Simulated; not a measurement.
## Ionic part of the dielectric constant of Ga2AsP, mode by mode

These are results of DFT LDA, scalar-relativistic, plane waves, PAW, not measurements. Cutoff 420 eV, 12×12×12 k-points (Γ-centred), fixed occupations. No spin polarisation. Phonons by linear response, acoustic sum rule imposed.

The structure is trigonal, space group R3m (No. 160). The conventional cell has a = 3.886 Å, b = 3.886 Å, c = 19.049 Å, α = 90.00°, β = 90.00°, γ = 120.00°. Ga (site symmetry 3m) is surrounded by 3 P at 2.36 Å and 1 As at 2.42 Å. Around Ga (site symmetry 3m) lie 1 P at 2.34 Å and 3 As at 2.40 Å. P (site symmetry 3m) has 4 Ga at 2.34 to 2.36 Å as nearest neighbours. As (site symmetry 3m) is surrounded by 4 Ga at 2.40 to 2.42 Å.

The run warned that the response to a field isn't converged on this k mesh, and the frequencies, which stand on the same mesh, can be rough too.

The primitive cell has V = 83.03 Å³ and ε∞,xx = 12.024. Each polar mode adds Δε = (4.92064×10⁷/V)·S/ν² along x, with S its oscillator strength in e²/amu, ν in cm⁻¹ and V in Å³.

Question: From these modes, find each Δε and ε0,xx.
```
ν (cm⁻¹) S_xx (e²/amu)
   276.5        0.09403
   347.6         0.2306
```

Answer:
```
ν (cm⁻¹)    Δε
   276.5  0.73
   347.6  1.13
```

The sum is 1.860, so ε0,xx = 13.88; the run's tensor has 13.89.

Question: Where do the longitudinal modes lie for a wave vector along x?

Answer: At 283, 365 cm⁻¹. The Lyddane–Sachs–Teller product Π(ν_LO/ν_TO)² = 1.15 matches ε0/ε∞ = 1.15.

Whether Ga2AsP exists in this form wasn't checked.

Cost: 1 run of about 24 core-minutes, on Intel Xeon 6975P-C (Granite Rapids) (shared hosts).

Electronic polarisation dominates the static response along x, and the lattice adds only a modest part, as expected for weakly polar, largely covalent Ga–As and Ga–P bonds. The two modes are probably As-like at 276.5 cm⁻¹ and P-like at 347.6 cm⁻¹, since the lighter P vibrates faster against Ga. Its smaller reduced mass also raises the oscillator strength, but the division by ν² largely cancels this advantage, so the contributions to ε0 differ much less than the strengths do. What difference remains suggests unequal effective charges and force constants, or mixing between the two vibrations.

The ε∞,xx of 12.024 exceeds the measured values of both GaAs and GaP, whereas an ordered mixture should lie roughly between them. The likely cause is the LDA gap, which is too small and makes the electrons too polarisable, possibly together with the Brillouin-zone sampling. The Lyddane–Sachs–Teller agreement shows internal consistency, not accuracy of either dielectric constant. The dielectric anisotropy between the layer plane and the trigonal axis remains open.
